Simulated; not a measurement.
# ZnS (Wurtzite-2H): the effect of functional

ZnS (Wurtzite-2H):

```
CELL_PARAMETERS angstrom
3.78542 0.00000 0.00000
-1.89271 3.27827 0.00000
0.00000 0.00000 6.19216
ATOMIC_POSITIONS crystal
Zn 0.66667 0.33333 0.50000
Zn 0.33333 0.66667 0.00000
S 0.66667 0.33333 0.88500
S 0.33333 0.66667 0.38500
```

The cell isn't the ideal one: volume scaled by 0.98.

Alike in all runs:

```yaml
Program: an electronic-structure code
Task: single point
Potentials_or_basis: all-electron LAPW, scalar-relativistic
Basis_error_allowed: 0.002 eV/atom
k_mesh: 8 × 8 × 5
Occupations: fermi-dirac, width 0.05 eV
Spin: no spin polarisation
```

```csv
functional,cutoff,gap on the mesh (eV),pressure (GPa),largest force (eV/Å)
LDA,270 eV (chosen from the basis error),2.09,-2.4,0.32
PBEsol,269 eV (chosen from the basis error),?,?,?
r2SCAN,269 eV (chosen from the basis error),2.93,1.8,0.34
```

What does the run with functional PBEsol give?

gap on the mesh 2.21 eV; pressure 0.3 GPa; largest force 0.33 eV/Å.

Wall time of the runs with 4 atoms in the input: PBEsol single point, 20 s; LDA single point, 23 s; r2SCAN single point, 27 s. They ran on 2 threads of Arm Neoverse V2. This isn't a like-for-like benchmark. The hosts were shared, so the times are rough. The program was a development build.
